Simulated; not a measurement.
## LaSi

Method: PBE, scalar-relativistic; no spin polarisation; PAW, 420 eV, 8×8×4 k-mesh, Gaussian smearing of 0.05 eV; PAW files: the program's generated set soft_2.

```
CELL_PARAMETERS angstrom
2.29330 -6.73219 0.00000
2.29330 6.73219 0.00000
0.00000 0.00000 6.63899
ATOMIC_POSITIONS crystal
La 0.27522 0.72478 0.25000
La 0.72478 0.27522 0.75000
La 0.55138 0.44862 0.25000
La 0.44862 0.55138 0.75000
Si 0.09128 0.90872 0.93708
Si 0.90872 0.09128 0.06292
Si 0.90872 0.09128 0.43708
Si 0.09128 0.90872 0.56292
```

The chain of runs began from a structure of the Materials Project database, expanded in volume; all values here are this work's own. Such entries can be computed or ordered models and not known phases.

The cell is relaxed to zero pressure at this level.

The cell has space group Cmcm (read at 0.01 Å). In it the stress is 0.00, -0.01, 0.01, 0.00, 0.00, 0.00 GPa and the largest force component 0.005 eV/Å. Each change below starts from this cell, without further relaxation. Stress is in GPa, positive in compression, in the order xx, yy, zz, yz, xz, xy; energies are counted from the cell above and are free energies with the smearing's entropy, which match forces and stress in a metal.

**Question.** One atom was moved along a Cartesian axis, and these forces appeared. Which atom, and about how far?
```
atom  Fx (eV/Å)      Fy      Fz
 La1      0.017  -0.001   0.000
 La2      0.085  -0.005   0.003
 La3      0.084   0.001  -0.006
 La4      0.052   0.006   0.003
 Si5     -0.004   0.002   0.003
 Si6      0.004  -0.002  -0.005
 Si7      0.028  -0.003   0.005
 Si8     -0.265   0.003  -0.003
```

**Answer.** Atom 8 (Si) is moved by 0.05 Å along x; the energy changes by 6.6 meV per cell.

**Question.** What happens when atom 5 (Si) is moved by 0.20 Å along y?

**Answer.** The energy changes by 106.7 meV per cell, and the force on it along the shift is -1.159 eV/Å (−F/u = 5.79 eV/Å²). Stress: 0.18, 0.65, 0.12, -0.18, 0.00, 0.00.
```tsv
atom	Fx (eV/Å)	Fy	Fz
La1	0.000	0.080	0.025
La2	0.000	0.183	0.044
La3	0.000	0.027	0.075
La4	0.000	0.255	-0.145
Si5	0.000	-1.159	-0.116
Si6	0.000	0.499	0.091
Si7	0.000	0.006	0.023
Si8	0.000	0.108	0.003
```

**Question.** What stress follows from an engineering strain of 2 % in xx, atoms carried along?

**Answer.** -2.38, -0.81, -0.94, 0.00, 0.00, 0.00 GPa; the energy changes by 31.0 meV per cell.
```tsv
atom	Fx (eV/Å)	Fy	Fz
La1	0.000	-0.094	0.000
La2	0.000	0.094	0.000
La3	0.000	0.060	0.000
La4	0.000	-0.060	0.000
Si5	0.000	0.016	0.032
Si6	0.000	-0.016	-0.032
Si7	0.000	-0.016	0.032
Si8	0.000	0.016	-0.032
```
The change of the stress over the strain gives a clamped-atom stiffness of about 119 GPa for this component, a secant value that lies under the elastic constant in tension and over it in compression, by several per cent for each per cent of strain.
In a harmonic crystal the energy would rise by V(½Cε² − σ₀ε), with σ₀ the stress of the unstrained cell, = 30.5 meV, which matches.

**Question.** What stress follows from an engineering strain of -1 % in xx, atoms carried along?

**Answer.** 1.29, 0.42, 0.54, 0.00, 0.00, 0.00 GPa; the energy changes by 8.2 meV per cell.
```tsv
atom	Fx (eV/Å)	Fy	Fz
La1	0.000	0.052	0.000
La2	0.000	-0.052	0.000
La3	0.000	-0.033	0.000
La4	0.000	0.033	0.000
Si5	0.000	-0.006	-0.011
Si6	0.000	0.006	0.011
Si7	0.000	0.006	-0.011
Si8	0.000	-0.006	0.011
```
The change of the stress over the strain gives a clamped-atom stiffness of about 129 GPa for this component, a secant value that lies under the elastic constant in tension and over it in compression, by several per cent for each per cent of strain.
In a harmonic crystal the energy would rise by V(½Cε² − σ₀ε), with σ₀ the stress of the unstrained cell, = 8.3 meV, which matches.

**Question.** All atoms and the cell are disturbed at random:
```xyz
8
Lattice="2.3502 -6.7813 -0.0064 2.2481 6.7465 0.0315 0.0362 0.0187 6.5853" Properties=species:S:1:pos:R:3 pbc="T T T"
La    2.3007    3.0914    1.6453
La    2.3604   -3.0975    4.9406
La    2.3071   -0.7337    1.6204
La    2.3128    0.6734    4.9504
Si    2.3004    5.5226    6.2026
Si    2.3481   -5.5241    0.4162
Si    2.3474   -5.5641    2.8900
Si    2.2612    5.5675    3.7758
```
Give the energy change, the stress and the forces.

**Answer.** 70.1 meV per cell; stress -0.48, -0.20, 0.91, -0.15, -0.70, 0.71 GPa.
```
atom  Fx (eV/Å)      Fy      Fz
 La1     -0.045  -0.425   0.157
 La2     -0.099   0.277  -0.033
 La3      0.004   0.270   0.305
 La4      0.064   0.057   0.029
 Si5     -0.065  -0.005   0.025
 Si6      0.010  -0.079   0.026
 Si7      0.086   0.168  -0.163
 Si8      0.046  -0.263  -0.346
```

**Question.** All atoms and the cell are disturbed at random:
```
CELL_PARAMETERS angstrom
2.32366 -6.76624 0.05596
2.26031 6.74466 -0.06267
-0.00972 -0.05849 6.69389
ATOMIC_POSITIONS crystal
La 0.22918 0.70157 0.23141
La 0.67001 0.20041 0.75400
La 0.54173 0.44053 0.22417
La 0.49311 0.59276 0.77783
Si 0.06787 0.87669 0.97455
Si 0.93992 0.14165 0.07873
Si 0.96923 0.15691 0.40378
Si 0.08895 0.88947 0.55553
```
Give the energy change, the stress and the forces.

**Answer.** 2004.1 meV per cell; stress 0.59, 2.46, 3.71, 0.57, 0.10, -0.22 GPa.
```
atom  Fx (eV/Å)      Fy      Fz
 La1      1.656  -0.345   1.115
 La2      1.147   0.598  -0.461
 La3      0.254   0.137   1.910
 La4     -0.702  -0.194  -1.582
 Si5      0.565   0.118  -2.288
 Si6     -1.560  -0.507  -2.279
 Si7     -1.255  -0.308   3.213
 Si8     -0.104   0.502   0.372
```

Scalar-relativistic only: spin–orbit splittings of the heavy atoms' levels are missing.

Cost: 7 timed runs behind this (PBE single point; inputs of 8 atoms) needed 11 to 67 s of wall time each (median 30 s), on 4 threads of Arm Neoverse V1. Launch command: `dft run input.yaml --threads 4 --pin off --max-ram 8192MiB --backend cpu --events-out ev --progress --plain --runs-dir out`. The hosts were shared with other jobs. The program was a development build.
